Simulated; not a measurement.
# Ti3AlC: further runs on a relaxed guess

The task, for Ti3AlC: see whether it has a gap, which orbitals make up the states near it and how charge is shared, tighten the relaxation, compute its phonons and get its elastic tensor.

Program: an electronic-structure code. Level of theory: DFT PBE, scalar-relativistic, plane waves, PAW. These are calculated values, not measurements.

1 further run of the same task is left out (set aside as unsound or not needed).

**1. The structure to begin with**

The structure is cubic, space group Pm-3m (No. 221). The conventional cell has a = 4.179 Å, b = 4.179 Å, c = 4.179 Å, α = 90.00°, β = 90.00°, γ = 90.00°. Around Ti (site symmetry 4/mmm) lie 2 C at 2.09 Å. Around Al (site symmetry m-3m) lie 12 Ti at 2.95 Å. Around C (site symmetry m-3m) lie 6 Ti at 2.09 Å.

Structure file:

```cif
data_structure
_symmetry_space_group_name_H-M 'Pm-3m'
_symmetry_Int_Tables_number 221
_cell_length_a 4.1788
_cell_length_b 4.1788
_cell_length_c 4.1788
_cell_angle_alpha 90.000
_cell_angle_beta 90.000
_cell_angle_gamma 90.000
_cell_volume 72.97
loop_
_atom_site_label
_atom_site_type_symbol
_atom_site_symmetry_multiplicity
_atom_site_Wyckoff_symbol
_atom_site_fract_x
_atom_site_fract_y
_atom_site_fract_z
_atom_site_occupancy
Ti1 Ti 3 c 0.50000 0.50000 0.00000 1
Al1 Al 1 a 0.00000 0.00000 0.00000 1
C1 C 1 b 0.50000 0.50000 0.50000 1
```

At a tolerance of 0.05 Å it has space group Pm-3m (No. 221); it has 14.59 Å³/atom, an uncorrected energy of -0.60 eV/atom over the elements.

**2. Bands, states and charges**

Input file input.yaml:

```yaml
crystal:
  lattice:
    - [4.1788270837, 0.0, 0.0]
    - [0.0, 4.1788270837, 0.0]
    - [0.0, 0.0, 4.1788270837]
  atoms:
    - { symbol: Ti, position: [0.5, 0.5, 0.0] }
    - { symbol: Ti, position: [0.5, 0.0, 0.5] }
    - { symbol: Ti, position: [0.0, 0.5, 0.5] }
    - { symbol: Al, position: [0.0, 0.0, 0.0] }
    - { symbol: C, position: [0.5, 0.5, 0.5] }
basis:
  ecutwfc: 420
kpoints:
  mp_grid: { grid: [10, 10, 10] }
  band_path:
    path:
      - [[0.0, 0.0, 0.0], [0.0, 0.5, 0.0], [0.5, 0.5, 0.0], [0.0, 0.0, 0.0], [0.5, 0.5, 0.5], [0.0, 0.5, 0.0]]
      - [[0.5, 0.5, 0.5], [0.5, 0.5, 0.0]]
    npoints: 14
hamiltonian:
  xc: pbe
scf:
  occupations: { method: gaussian, width: 0.1 }
  n_extra_bands: 12
output:
  forces: true
  stress: true
  eigenvalues: true
  populations: true
  dos: { projected: true, de: 0.02, nscf_kmesh: { grid: [12, 12, 12] } }
  bader: true
  write_density: true
  write_potential: true
  elf: true
  volumetric_format: npy
```

The run is started by

```
dft run input.yaml --threads 1 --pin off --max-ram 2560MiB --backend cpu --events-out ev --progress --plain --runs-dir out
```

Log, cut to the lines that bear on the results:

```text
Warning: RAYON_NUM_THREADS=1 ignored (pool sized by the plan → 1); use --threads N
scf.n_extra_bands = 12 over 22 filled bands (N_el = 43.0): the run solves 34 bands
[...]
Pseudopotentials: kind: paw
Pseudopotential: Ti, paw, valence charge 12, recommended cutoff 420 eV (normal), Ti.paw
Pseudopotential: Al, paw, valence charge 3, recommended cutoff 420 eV (normal), Al.paw
Pseudopotential: C, paw, valence charge 4, recommended cutoff 420 eV (normal), C.paw
Functional definition: PBE
[...]
Crystal: 5 atoms, lattice volume = 72.973 Å³
Basis set: ecut = 420 eV, 1365 PW (Γ), exchange–correlation on 60×60×60 points (8 copies of the dense FFT grid, shifted against one another)
Bands: 34, of which v1, the nominal top of the filled ones, is band 22 counted from 1 (21 counted from 0)
Symmetry: 48 space group operations
Space group: Pm-3m (ITA 221), of the structure as read, at distance tolerance 4.2e-5 Å
k-points: 56 of 1000
[...]
SCF iter   1: F=—  HF=-8290.484290 eV  |F-HF|=—  |Δ(HF+E_count)|=         —  Δρ=6.53e-3  dr2=4.82e-2  ethr=1.77e-3  ⟨swp⟩=5.3  Hψ=7019  notcnv=0  defer=1
[...]
SCF iter   6: F=-8290.473649 eV  HF=-8290.473649 eV  |F-HF|=1.81e-8  |Δ(HF+E_count)|=   1.23e-7  Δρ=6.90e-6  dr2=3.38e-8  ethr=2.33e-10  ⟨swp⟩=10.7  Hψ=11131  notcnv=0
[...]
NSCF: frozen V_eff on 86 k-points
NSCF: frozen V_eff on 84 k-points
SCF converged after 6 iterations
Free energy (F): -8290.473649 eV
[...]
E sigma→0 (E₀):  -8290.466672 eV
Entropy (-TS):   -0.013954 eV (-2.791 meV/atom)
Fermi energy:    12.299593 eV
[...]
--- Forces (eV/Å), atoms counted from 1 ---
  atom   1  Ti     0.00000000     0.00000000    -0.00000000
  atom   2  Ti    -0.00000000    -0.00000000    -0.00000000
  atom   3  Ti     0.00000000     0.00000000    -0.00000000
  atom   4  Al    -0.00000000     0.00000000     0.00000000
  atom   5  C      0.00000000     0.00000000    -0.00000000
[...]
--- Stress (GPa, compression-positive) ---
        0.002781       0.000000       0.000000
        0.000000       0.002781       0.000000
        0.000000       0.000000       0.002781
  P = ⅓ Tr σ = 0.0028 GPa (0.028 kbar)
--- Band table (eV; the first three rows and the last of 56) ---
[...]
--- Löwdin populations: 5 sites ---
  site symbol       q [e]
     0     Ti     11.3606
     1     Ti     11.3606
     2     Ti     11.3606
     3     Al      3.7723
     4      C      4.8910
  spilling = 0.005925 (of n_electrons = 43.000000)
--- Bader charges: 5 sites ---
  site symbol  charge [e]  shift [e]
     0     Ti      1.1391     0.0001
     1     Ti      1.1391     0.0001
     2     Ti      1.1391     0.0001
     3     Al     -1.1424     0.0000
     4      C     -2.2749     0.0004
  estimated error of the sums over rays = 7.4e-4 e
```

Wall time 52 s (1 thread of Arm Neoverse V2, shared host); peak memory 0.42 GiB.

Site by site:

```
atom  Löwdin electrons  Bader charge (e)  Bader volume (Å³)
 Ti1             11.36             +1.14               11.8
 Ti2             11.36             +1.14               11.8
 Ti3             11.36             +1.14               11.8
 Al4              3.77             -1.14               23.8
  C5              4.89             -2.27               13.8
```

The Löwdin counts miss 0.25 of the 43 electrons, which the atomic orbitals do not span, so they are no charges.

bands.tsv at the labelled points (eV, zero at the Fermi level; the bands nearest the Fermi level):

```
point  band 19  band 20  band 21  band 22  band 23  band 24  band 25  band 26
    Γ    -1.78    -1.50    -1.50    -1.50     1.36     1.36     1.36     2.11
    X    -1.52    -1.52    -1.03    -0.56     0.66     0.68     1.46     1.46
    M    -2.29    -1.59     0.13     0.13     0.44     0.44     0.90     1.33
    Γ    -1.78    -1.50    -1.50    -1.50     1.36     1.36     1.36     2.11
    R    -1.53    -1.53     0.07     0.07     0.07     0.45     0.45     0.45
    X    -1.52    -1.52    -1.03    -0.56     0.66     0.68     1.46     1.46
    R    -1.53    -1.53     0.07     0.07     0.07     0.45     0.45     0.45
    M    -2.29    -1.59     0.13     0.13     0.44     0.44     0.90     1.33
```

Counts of states by energy window (eV from the Fermi level), total and by projection:

```
from  to  total  Ti 4s  Ti 3d  Al 3p  C 2p
  -8  -7   0.00   0.00   0.00   0.00  0.00
  -7  -6   0.93   0.29   0.12   0.02  0.06
  -6  -5   1.29   0.22   0.27   0.08  0.24
  -5  -4   2.25   0.19   0.77   0.16  0.83
  -4  -3   2.41   0.14   0.87   0.17  1.02
  -3  -2   3.32   0.16   1.37   0.69  0.93
  -2  -1   4.28   0.07   2.64   1.28  0.15
  -1   0   2.55   0.02   2.37   0.02  0.05
   0   1   5.55   0.15   4.91   0.14  0.14
   1   2   6.59   0.14   6.04   0.12  0.08
   2   3   2.46   0.01   2.20   0.10  0.06
```

The solved bands begin to run out at 3.4 eV, so nothing above is shown.

A further 26 or so states lie below the table's range.

Density in a lattice plane of the grid's cell (edges 4.18 and 4.18 Å, at 0.500 of the third edge), which holds Ti and C.

Values in e/Å³, 12 rows by 12 columns:
```
0.14 0.14 0.15 0.25 1.16 5.22 7.52 5.22 1.16 0.25 0.15 0.14
0.15 0.15 0.15 0.19 0.41 1.41 2.20 1.41 0.41 0.19 0.15 0.15
0.30 0.25 0.19 0.21 0.31 0.48 0.57 0.48 0.31 0.21 0.19 0.25
1.96 1.16 0.41 0.31 0.47 0.77 0.94 0.77 0.47 0.31 0.41 1.16
7.74 5.22 1.41 0.48 0.77 1.40 1.65 1.40 0.77 0.48 1.41 5.22
9.98 7.52 2.20 0.57 0.94 1.65 1.75 1.65 0.94 0.57 2.20 7.52
7.74 5.22 1.41 0.48 0.77 1.40 1.65 1.40 0.77 0.48 1.41 5.22
1.96 1.16 0.41 0.31 0.47 0.77 0.94 0.77 0.47 0.31 0.41 1.16
0.30 0.25 0.19 0.21 0.31 0.48 0.57 0.48 0.31 0.21 0.19 0.25
0.15 0.15 0.15 0.19 0.41 1.41 2.20 1.41 0.41 0.19 0.15 0.15
0.14 0.14 0.15 0.25 1.16 5.22 7.52 5.22 1.16 0.25 0.15 0.14
0.13 0.14 0.15 0.30 1.96 7.74 9.98 7.74 1.96 0.30 0.15 0.14
```
Columns run along the first of these edges and rows up along the second, over one cell in 12 and 12 even steps from the bottom left corner. Atoms in the plane (fractional): Ti at (0.50, 0.00), Ti at (0.00, 0.50), C at (0.50, 0.50).

ELF in the same plane.

Ten even steps from '0' (0.03) to '9' (0.77):
```
776421136863236863112467
665431114777677741113456
333321112456765421112333
111222211123332111222211
111112333333333333321111
432111357777777775311123
776421369999999996312467
677642369997779996324677
236752369974247996325763
015753369952025996335751
236752369974247996325763
677642369997779996324677
776421369999999996312467
432111357777777775311123
111112333333333333321111
111222211123332111222211
333321112456765421112333
665431114777677741113456
776421136863236863112467
776421137841014873112467
```
Columns run along the first of these edges and rows up along the second, over one cell in 24 and 20 even steps from the bottom left corner. Atoms in the plane (fractional): Ti at (0.50, 0.00), Ti at (0.00, 0.50), C at (0.50, 0.50).

Both are smooth fields of the valence electrons: close to the nuclei they are not physical.

Maxima of ELF outside the ion cores: 0.80 beside C, off the lines to its neighbours, 0.8 Å from C; 0.70 beside Al, off the lines to its neighbours, 1.2 Å from Al.

**3. Tight relaxation for the response runs, on the response runs' mesh and smearing**

Input file input.yaml:

```yaml
crystal:
  lattice:
    - [4.1788270837, 0.0, 0.0]
    - [0.0, 4.1788270837, 0.0]
    - [0.0, 0.0, 4.1788270837]
  atoms:
    - { symbol: Ti, position: [0.5, 0.5, 0.0] }
    - { symbol: Ti, position: [0.5, 0.0, 0.5] }
    - { symbol: Ti, position: [0.0, 0.5, 0.5] }
    - { symbol: Al, position: [0.0, 0.0, 0.0] }
    - { symbol: C, position: [0.5, 0.5, 0.5] }
basis:
  ecutwfc: 420
kpoints:
  mp_grid: { grid: [10, 10, 10] }
hamiltonian:
  xc: pbe
scf:
  occupations: { method: fermi_dirac, width: 0.15 }
output:
  forces: true
  stress: true
  eigenvalues: true
relax:
  adjacent_minimum: "off"
  f_tol: 0.001
  max_steps: 60
  cell: { stress_tol: 0.01 }
```

The run is started by

```
dft run input.yaml --threads 1 --pin off --max-ram 2560MiB --backend cpu --events-out ev --progress --plain --runs-dir out
```

Log, cut to the lines that bear on the results:

```text
Warning: RAYON_NUM_THREADS=1 ignored (pool sized by the plan → 1); use --threads N
band count auto-derived: 28 (N_el = 43.0; filled up to band 22; 27 by the electrons, moments and atoms)
[...]
Pseudopotentials: kind: paw
Pseudopotential: Ti, paw, valence charge 12, recommended cutoff 420 eV (normal), Ti.paw
Pseudopotential: Al, paw, valence charge 3, recommended cutoff 420 eV (normal), Al.paw
Pseudopotential: C, paw, valence charge 4, recommended cutoff 420 eV (normal), C.paw
Functional definition: PBE
[...]
Crystal: 5 atoms, lattice volume = 72.973 Å³
Basis set: ecut = 420 eV, 1365 PW (Γ), exchange–correlation on 60×60×60 points (8 copies of the dense FFT grid, shifted against one another)
Bands: 28, of which v1, the nominal top of the filled ones, is band 22 counted from 1 (21 counted from 0)
Symmetry: 48 space group operations
[...]
       -0.000000       0.000000       0.001301
  P = ⅓ Tr σ = 0.0013 GPa (0.013 kbar)
--- Band table (eV; the first three rows and the last of 56) ---
[...]
--- Relaxed structure (3 steps of the walk, 3 accepted, 1 SCFs on fresh bases) ---
  F+E_penalty+E_count = -8290.58525566 eV   max|allowed force component| = 3.229e-29 eV/Å   (the final SCF, on the basis selected at the relaxed cell)
  cell:  # Å, volume = 73.1729 Å³
    - [4.182635401443041, 1.118443691662379e-34, 9.62964972193618e-35]
    - [1.118443691662379e-34, 4.182635401443041, -8.024708101613482e-36]
    - [9.62964972193618e-35, -8.024708101613482e-36, 4.182635401443041]
  atoms:
    - { symbol: Ti, position: [0.49999999999999994, 0.49999999999999994, -3.072520758909415e-36] }
    - { symbol: Ti, position: [0.49999999999999994, 7.681301897387777e-36, 0.49999999999999994] }
    - { symbol: Ti, position: [-4.071090005543079e-35, 0.49999999999999994, 0.49999999999999994] }
    - { symbol: Al, position: [7.834927935198151e-35, -2.688455664053087e-35, 2.3812035881583754e-35] }
    - { symbol: C, position: [0.49999999999999994, 0.49999999999999994, 0.49999999999999994] }
```

Wall time 29 s (1 thread of Arm Neoverse V2, shared host); peak memory 0.4 GiB.

Step by step:

```
step  E - E(step 1) (eV/cell)  largest force component (eV/Å)  pressure (GPa)  volume (Å³)
   1                   0.0000                          0.0000            0.42        72.97
   2                  -0.0001                          0.0000           -0.06        73.20
   3                  -0.0001                          0.0000            0.00        73.17
   4                  -0.0003                          0.0000            0.00        73.17
```

Step 1 is the start. Step 4 repeats the geometry before it on a plane-wave basis chosen anew for that cell, so its energy need not be comparable with the rows above.

|  | before | after | change |
| --- | --- | --- | --- |
| a (Å) | 4.179 | 4.183 | +0.1 % |
| b (Å) | 4.179 | 4.183 | +0.1 % |
| c (Å) | 4.179 | 4.183 | +0.1 % |
| volume (Å³/atom) | 14.59 | 14.63 | +0.3 % |
| shortest distance (Å) | 2.089 | 2.091 | +0.1 % |
| space group (0.01 Å) | Pm-3m | Pm-3m | same |

Forces and stress were held to the start's 48 operations: a distortion of lower symmetry was not tested.

[end of part 1 of 2]
